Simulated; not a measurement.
## Structures of MoSe₂: which is lowest?

Plane-wave DFT with scalar-relativistic PAW potentials, cutoff 420 eV, Γ-centred meshes chosen by cell and gap, Gaussian smearing with energies taken to zero width. Every cell was relaxed (cell and atoms) in a run of its own, within the symmetry of its start. Functional: PBE+D3(BJ).

Relaxed structures (starts from databases or built by putting these elements on another compound's sites):
A. P6_3/mmc, 6 atoms in the computed cell, a = 3.277 Å, c = 12.734 Å; sites (symmetry × multiplicity) Mo -6m2 × 2, Se 3m. × 4; start: database
B. P-6m2, 3 atoms in the computed cell, a = 3.276 Å, c = 6.993 Å; sites (symmetry × multiplicity) Mo -6m2 × 1, Se 3m. × 2; start: built

Task: Rank them by energy. Could pressure change the order?

Result:
```tsv
structure	group	E − E(lowest) (meV/atom)	V (Å³/atom)	gap on mesh (eV)
A	P6_3/mmc	0.0	19.74	0.77
B	P-6m2	37	21.67	1.17
```

A is lowest, 37 meV/atom under B. The lowest is also the densest of these, so pressure wouldn't bring one of the others in at first order. Other structures may lie lower than all of these, and vibrations aren't counted.

Of two timed runs behind this (PBE+D3(BJ) cell relaxation; inputs of 3 to 6 atoms), the shorter took 24 s of wall time and the longer 49 s, on one thread of Arm Neoverse V2 or Intel Xeon Platinum 8259CL (Skylake/Cascade Lake). The hosts were shared, and the program was a development build.
